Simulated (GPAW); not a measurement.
The system is ScAs.

```
As Sc
1.0
     0.00000    2.73200    2.73200
     2.73200    0.00000    2.73200
     2.73200    2.73200    0.00000
As Sc
1 1
Direct
  0.50000 0.50000 0.50000
  0.00000 0.00000 0.00000
```

Program: GPAW 26.7.0. Alike in all runs: cell as given; cutoff (eV) 600.

Problem. Order these runs on this cell by their pressure, lowest first.
A. level PBEsol; potentials or basis PAW data sets generated in the run's folder for this functional, pw; spin SOC, no magnetisation; k mesh 6 × 6 × 6; smearing fermi-dirac 0.05 eV; band path GXWKGLUWLK,UX; band points 100; spin axis theta (degrees) 54.7; spin axis phi (degrees) 45
B. level revPBE; potentials or basis the program's PAW data sets (release 1.2.1) made for this functional, pw; spin off; k mesh 8 × 8 × 8; smearing fermi-dirac 0.05 eV; band path GXWKGLUWLK,UX; band points 100
C. level BLYP; potentials or basis PAW data sets generated in the run's folder for this functional, pw; spin off; k mesh 8 × 8 × 8; smearing fermi-dirac 0.05 eV; band path GXWKGLUWLK,UX; band points 80; eigensolver davidson
D. level PBE; potentials or basis GPAW PAW data sets (gpaw-data 1.2.1), pw; spin off; k mesh 8 × 8 × 8; smearing gaussian 0.022 eV

Solution. A (-2.4 GPa), D (0.9 GPa), B (2.7 GPa), C (4.7 GPa).

Caveats: spin-orbit coupling was added after a scalar SCF, so levels and gaps hold it while energy, forces, pressure and moments don't (some runs).

Wall time of the runs with 2 atoms in the input: PBE single point, 15 s; PBEsol band structure, 47 s; revPBE band structure, 48 s; BLYP band structure, 71 s. They ran on one thread of Arm Neoverse V2. This isn't a like-for-like benchmark. The hosts were shared with other jobs.
